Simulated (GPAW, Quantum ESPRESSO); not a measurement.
Given: the input of a run of GPAW 26.7.0 (ASE script) on CuF2. Atoms were shifted at random by some hundredths of an Å from the given cell, which wasn't relaxed again for these runs. The cell comes from a database or a generator and needn't be the stable form of this composition.

run.py

```python
from ase import Atoms
from ase.dft.bandgap import bandgap
from ase.io import write
from ase.units import GPa
from gpaw import GPAW, PW, setup_paths

setup_paths.insert(0, '.')

atoms = Atoms(['Cu', 'F', 'F'],
              cell=[[3.747011, 0.0, 0.0],
                    [0.0, 3.747011, 0.0],
                    [0.0, 0.0, 3.607305]],
              scaled_positions=[[-0.004655, -0.018615, 0.005823],
                                [-0.001676, 0.498417, -0.012772],
                                [0.497893, -0.022542, 0.000386]],
              pbc=True)

calc = GPAW(mode=PW(800),
            xc='PBEsol',
            kpts={'size': (7, 7, 7), 'gamma': True},
            occupations={'name': 'fermi-dirac', 'width': 0.05},
            nbands=25,
            convergence={'density': 1e-05, 'energy': 1e-05},
            maxiter=150,
            txt='gpaw.txt')
atoms.calc = calc
energy = atoms.get_potential_energy()
forces = atoms.get_forces()
stress = atoms.get_stress()
calc.write('gs.gpw')
write('result.traj', atoms)
print(f'Energy: {energy:.6f} eV')
print('Forces (eV/A):')
print(forces.round(4))
print('Stress (GPa):', (stress / GPa).round(3))
print('Fermi level:', round(calc.get_fermi_level(), 4), 'eV')
print(f'Gap: {bandgap(calc)[0]:.4f} eV, direct: {bandgap(calc, direct=True)[0]:.4f} eV')
```

Potentials or basis: PAW data sets generated in the run's folder for this functional, pw.

The run is started by

```sh
$ gpaw-setup -f PBEsol Cu F
$ OMP_NUM_THREADS=1 python run.py
```

Problem. Set up the same calculation for Quantum ESPRESSO 7.5. Potentials or basis there: GBRV 1.5 PBEsol, cutoff 762 eV.

Solution. As run (cutoffs and basis follow the program's own potentials, and thresholds, step limits or extra output files can differ):

pw.in

```
&CONTROL
  calculation = 'scf'
  prefix = 'pwscf'
  outdir = './tmp'
  pseudo_dir = './pseudo'
  tprnfor = .true.
  tstress = .true.
  disk_io = 'nowf'
/
&SYSTEM
  ibrav = 0
  nat = 3
  ntyp = 2
  ecutwfc = 56
  ecutrho = 448
  nbnd = 24
  occupations = 'smearing'
  smearing = 'fd'
  degauss = 0.00367493
/
&ELECTRONS
  conv_thr = 6d-10
  electron_maxstep = 120
  mixing_beta = 0.5
/
ATOMIC_SPECIES
Cu    63.5460 cu_pbesol_v1.2.uspp.F.UPF
F     18.9984 f_pbesol_v1.4.uspp.F.UPF
CELL_PARAMETERS angstrom
   3.7470110000    0.0000000000    0.0000000000
   0.0000000000    3.7470110000    0.0000000000
   0.0000000000    0.0000000000    3.6073050000
ATOMIC_POSITIONS crystal
Cu    -0.0046550000   -0.0186150000    0.0058230000
F     -0.0016760000    0.4984170000   -0.0127720000
F      0.4978930000   -0.0225420000    0.0003860000
K_POINTS automatic
7 7 7 0 0 0
```

Potentials or basis: GBRV 1.5 PBEsol.

The run is started by

```sh
$ OMP_NUM_THREADS=1 mpirun -n 2 pw.x -nk 2 -in pw.in > pw.out
```

Both were run:

|  | GPAW | Quantum ESPRESSO |
| --- | --- | --- |
| Pressure | -2.3 GPa | -2.5 GPa |
| Largest force | 1.312 eV/Å | 1.190 eV/Å |
| Energy over the undisturbed cell | 15.0 meV/atom | 13.9 meV/atom |

The potentials hold 25 and 33 valence electrons a cell.

Pressure is positive in compression.

Wall times with 3 atoms in the input: PBEsol single point in Quantum ESPRESSO, 25 s on 2 MPI ranks of AMD EPYC 9R45 (Zen 5). The hosts were shared, so the times are rough.
